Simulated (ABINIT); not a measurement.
The system is TiCo3.

```
Co Ti
1.0
     3.57100    0.00000    0.00000
     0.00000    3.57100    0.00000
     0.00000    0.00000    3.57100
Co Ti
3 1
Cartesian
  1.7855 1.7855 0.0000
  1.7855 0.0000 1.7855
  0.0000 1.7855 1.7855
  0.0000 0.0000 0.0000
```

Base run:

```yaml
Program: ABINIT 10.8.3 (patched build)
Functional: PBE
Potentials_or_basis: JTH PAW PBE v2.0
Cutoff: 707 eV
k_mesh: 8 × 8 × 8
Occupations: fermi-dirac, width 0.05 eV
Spin: collinear spin, ferromagnetic start
Starting_moments: "[2.0, 2.0, 2.0, 1.0] μB"
```

Its results: band gap on the k mesh none (metal or under the smearing width); pressure 2.7 GPa; net moment 1.44 μB per cell; site moments Co +0.59; Ti -0.21 μB.

The run is repeated on the same cell with these changes: moments at the start from [2.0, 2.0, 2.0, 1.0] to [5.0, 5.0, 5.0, 2.5]. What comes out?

Band gap on the k mesh none (metal or under the smearing width); pressure 5.9 GPa; net moment 2.55 μB per cell; site moments Co +1.05; Ti -0.38 μB.

Caveats: small starting moments can end in a higher magnetic state in this program (some runs); the moment fell far below its start of 5 μB, so a state of higher moment may lie lower in energy (some runs).

Cost: of two timed runs behind this (PBE single point; inputs of 4 atoms), the shorter needed 7.3 min of wall time and the longer 7.5 min, on one thread of Arm Neoverse V1. Launch command: `abinit run.abi > log 2>&1`. The hosts were shared with other jobs.
